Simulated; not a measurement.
**What DFT gives for LaZn5**

```
La Zn
1.0
     5.49486    0.00000    0.00000
    -2.74743    4.75869    0.00000
     0.00000    0.00000    4.28035
La Zn
1 5
Direct
  0.00000 0.00000 0.00000
  0.33330 0.66670 0.00000
  0.66660 0.33330 0.00000
  0.50000 0.00000 0.50000
  0.50000 0.50000 0.50000
  0.00000 0.50000 0.50000
```

Single point with PBE, no spin polarisation. Cutoff 420 eV, PAW datasets, 7×7×8 Γ-centred k mesh, fermi-dirac filling (width 0.1 eV).

**Question.** What do density and ELF say about some of the short contacts?

**Answer.** Zn–Zn at 2.66 Å: least valence density 0.24 e/Å³ and ELF 0.32 there. La–Zn at 3.17 Å: least valence density 0.14 e/Å³ and ELF 0.13 there. Both are smooth PAW fields, read partly inside the augmentation spheres.

**Question.** Is there a gap?

**Answer.** It is a metal, with about 2.6 states/eV a cell as the mean within 0.25 eV of the Fermi level.

**Question.** What does the stress say?

**Answer.** The pressure is -0.7 GPa (compression positive), so with the atoms held at these fractions the cell would first shrink.

**Question.** Is it stable against the elements?

**Answer.** -0.31 eV an atom against the elements' usual phases (free molecules for gases, crystals otherwise, with no correction for O₂ or N₂), so it is bound against them; other compounds may still compete. Relaxing would lower it.

**Question.** Which element gives electrons and which takes them?

**Answer.** Bader charges in e: La +1.29, Zn -0.28 to -0.23. In the mean La gives up most and Zn takes most.

Origin: a database entry at a rescaled volume. Caveats: f levels without a U or exact exchange are poorly placed.

The run behind this (6 atoms in its input) needed 1.7 min on one thread (processor not recorded). The program was a development build.
